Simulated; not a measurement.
**Levels at Γ against strain in BeSe**

```xyz
2
Lattice="0.0000 2.5350 2.5350 2.5350 0.0000 2.5350 2.5350 2.5350 0.0000" Properties=species:S:1:pos:R:3 pbc="T T T"
Be    0.0000    0.0000    0.0000
Se    3.8025    3.8025    3.8025
```

Atom numbers follow the list: Be1, Se2.

The conventional cell has a = 5.070 Å, b = 5.070 Å, c = 5.070 Å, α = 90.00°, β = 90.00°, γ = 90.00°. Be (atom 1) is surrounded by 4 Se at 2.20 Å. Se (atom 2) is surrounded by 4 Be at 2.20 Å.

The cell comes from COD entry 9008837, which wasn't checked; take it as a given geometry. It differs from other determinations.

The calculation used DFT, PBE, all-electron LAPW, scalar-relativistic.

Settings: a Γ-centred 10×10×10 k mesh, Fermi–Dirac smearing of 0.03 eV, basis error target 0.5 meV/atom, no spin polarisation.

The strain is applied along the Cartesian axes of the cell as listed (the other components stay zero). Fractional coordinates are held (clamped ions).

Only quantities that a quadratic follows smoothly over the whole series are listed; rougher ones are left out.

```csv
εzz,"direct gap at Γ, from the mean of the top three filled levels (eV)",singlet less doublet of the top filled triplet at Γ (eV)
-0.0300,4.928,0.167
-0.0200,4.850,0.112
-0.0100,4.773,0.056
0.0000,4.696,0.000
0.0100,4.619,-0.057
0.0300,4.466,-0.172
```

Question: Fit the series and give the slopes at zero strain.

Answer: Least-squares fits y = p0 + p1 x + p2 x² to the rows give direct gap at Γ, from the mean of the top three filled levels (eV): p1 = -7.7, p2 = 1.2; singlet less doublet of the top filled triplet at Γ (eV): p1 = -5.65, p2 = -2.6. Without spin–orbit coupling the singlet lies 3b(εzz − εxx) above the doublet in the usual convention, so the shear deformation potential is b = -1.88 eV.

Question: One run, at εzz = 0.0200, is withheld. Predict its row.

Answer: The fits give 4.542, -0.114; the run gave 4.543, -0.114.

Cost: 7 timed runs behind this (inputs of 2 atoms) took 11 to 16 s of wall time each (median 12 s), on one thread of Intel Xeon 6975P-C (Granite Rapids), where recorded. Some hosts were shared with other jobs. The program was a development build.
